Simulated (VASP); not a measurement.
A run of VASP 6.6.1:

The input INCAR:

```
PREC = Accurate ; ENCUT = 520
EDIFF = 1E-6 ; ISMEAR = 0
SIGMA = 0.01 ; LREAL = Auto
LASPH = True ; NELM = 100
ALGO = Fast ; ISIF = 2
LWAVE = False ; LCHARG = False
GGA = PE ; NBANDS = 88
NELECT = 128.0
```

KPOINTS

```
Automatic mesh
0
Gamma
  2 2 2
  0.5 0.5 0.5
```

The input POSCAR:

```
Al16BP16
1.0
    5.5073398859      5.5073398859      5.5073398859
   -5.5073398859      5.5073398859     -5.5073398859
   -5.5073398859     -5.5073398859      5.5073398859
Al P B
16 16 1
Direct
    0.5000000000      0.7387317040      0.7387317040
    0.5000000000      0.5060649503      0.0000000000
    0.7500000000      0.5000000000      0.7500000000
    0.5000000000      0.2612682960      0.2612682960
    0.7612682960      0.2612682960      0.0000000000
    0.0000000000      0.2500000000      0.7500000000
    0.5000000000      0.0000000000      0.5060649503
    0.7612682960      0.0000000000      0.2612682960
    0.0060649503      0.0000000000      0.0000000000
    0.2387317040      0.0000000000      0.7387317040
    0.7500000000      0.7500000000      0.5000000000
    0.0000000000      0.7500000000      0.2500000000
    0.2387317040      0.7387317040      0.0000000000
   -0.0060649503      0.4939350497      0.4939350497
    0.2500000000      0.5000000000      0.2500000000
    0.2500000000      0.2500000000      0.5000000000
    0.7259460086      0.0000000000      0.0000000000
    0.7506129166      0.7452360160      0.2506129166
   -0.0053769007      0.7493870834      0.0000000000
    0.7547639840      0.5053769007      0.5053769007
    0.0053769007      0.5053769007      0.2547639840
    0.2493870834      0.4946230993      0.0000000000
    0.7506129166      0.2506129166      0.7452360160
    0.0053769007      0.2547639840      0.5053769007
    0.2452360160      0.2506129166      0.2506129166
    0.5000000000      0.2259460086      0.0000000000
   -0.0053769007      0.0000000000      0.7493870834
    0.2493870834      0.0000000000      0.4946230993
    0.5000000000      0.0000000000      0.2259460086
    0.2740539914      0.7740539914      0.7740539914
    0.5000000000      0.7493870834      0.4946230993
    0.5000000000      0.4946230993      0.7493870834
    0.5000000000      0.0000000000      0.0000000000
```

Potentials or basis: VASP PAW PBE potentials, release 64 (Al, P, B).

Launch:

```sh
$ cat potpaw_PBE.64/Al/POTCAR potpaw_PBE.64/P/POTCAR potpaw_PBE.64/B/POTCAR > POTCAR
$ mpirun -np 1 vasp_std > vasp.out
```

Hardware: 1 thread of AMD EPYC 9R45 (Zen 5), with other jobs on the host.

How long does it take, and how much memory?

It took 2.7 min on 1 thread of AMD EPYC 9R45 (Zen 5), with other jobs on the host, peak memory 0.73 GiB. Counts: scf iterations 16, k points 2.
